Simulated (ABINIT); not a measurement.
Crystal: HgS.

```
CELL_PARAMETERS angstrom
0.00000 2.92585 2.92585
2.92585 0.00000 2.92585
2.92585 2.92585 0.00000
ATOMIC_POSITIONS crystal
Hg 0.00000 0.00000 0.00000
S 0.75000 0.75000 0.75000
```

Measurements of this composition are mostly on another form, of space group No. 152.

- Program: ABINIT 10.8.3 (patched build)
- Task: relaxation of cell and atoms
- Functional: LDA
- Potentials or basis: PseudoDojo NC SR LDA v0.4.1 standard
- Cutoff: 816 eV
- k mesh: 6 × 6 × 6
- Occupations: fermi-dirac, width 0.05 eV
- Spin: no spin polarisation

At the start: pressure -1.4 GPa; volume 25.05 Å³/atom.

Problem. Where does the relaxation end?

Solution. Over 4 steps the energy falls by 2.2 meV/atom and the volume is 24.53 Å³/atom (-2.1 %); space group F-43m (No. 216, to 0.05 Å).

The path:
```tsv
step	energy change (eV)	largest force (eV/Å)	pressure (GPa)	volume (Å³)
1	0.0000	0.0000	-1.35	50.09
2	-0.0016	0.0000	-1.09	49.89
3	-0.0045	0.0000	0.03	49.04
4	-0.0045	0.0000	0.00	49.05
```

Final structure:
```yaml
crystal:
  lattice:
    - [0.00000, 2.90546, 2.90546]
    - [2.90546, 0.00000, 2.90546]
    - [2.90546, 2.90546, 0.00000]
  atoms:
    - { symbol: Hg, position: [0.00000, 0.00000, 0.00000] }
    - { symbol: S, position: [0.75000, 0.75000, 0.75000] }
```

The LDA cell relaxation behind this (2 atoms in its input) took 2.1 min of wall time on one thread of Intel Xeon Platinum 8375C (Ice Lake). Command: `abinit run.abi > log 2>&1`. The host was shared with other jobs, which can slow a run.
